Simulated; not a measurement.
Space group Imma (No. 74). a = 6.666 Å, b = 9.428 Å, c = 6.694 Å, α = 90.00°, β = 90.00°, γ = 90.00°
| atom | site | symmetry | x | y | z |
| --- | --- | --- | --- | --- | --- |
| Ca | 4e | mm2 | 0.0000 | 0.2500 | 0.4569 |
| Ca | 8g | .2. | 0.2500 | 0.0221 | 0.7500 |
| Si | 4e | mm2 | 0.5000 | 0.2500 | 0.5013 |
| O | 4b | 2/m.. | 0.5000 | 0.0000 | 0.0000 |

Equation of state of this Ca3SiO structure (not necessarily the ground state), with shape and atoms relaxed at each volume where symmetry leaves them free. All numbers below come from DFT PBE, scalar-relativistic, plane waves, PAW.

Settings: cutoff 420 eV, Γ-centred mesh 8×8×8 on the computed 10-atom cell, Gaussian smearing of 0.01 eV; no spin polarisation.

```
V (Å³/atom) E − E(largest V) (meV/atom) P (GPa) gap on mesh (eV)
     18.509                        37.67     9.98              0.02
     19.140                         4.67     6.85              0.03
     19.771                       -16.94     4.21              0.01
     20.403                       -28.94     1.95              0.08
     21.034                       -32.72     0.02              0.13
     21.665                       -29.41    -1.65              0.17
     22.296                       -20.18    -3.04              0.24
     23.137                         0.00    -4.60              0.31
```

Task: Fit a third-order Birch–Murnaghan equation to E(V).

Result: V0 = 21.04 Å³/atom, B0 = 59 GPa, B0' = 4.3.

Cost: 8 runs of about 35 core-minutes in all, on Arm Neoverse V1 (shared hosts).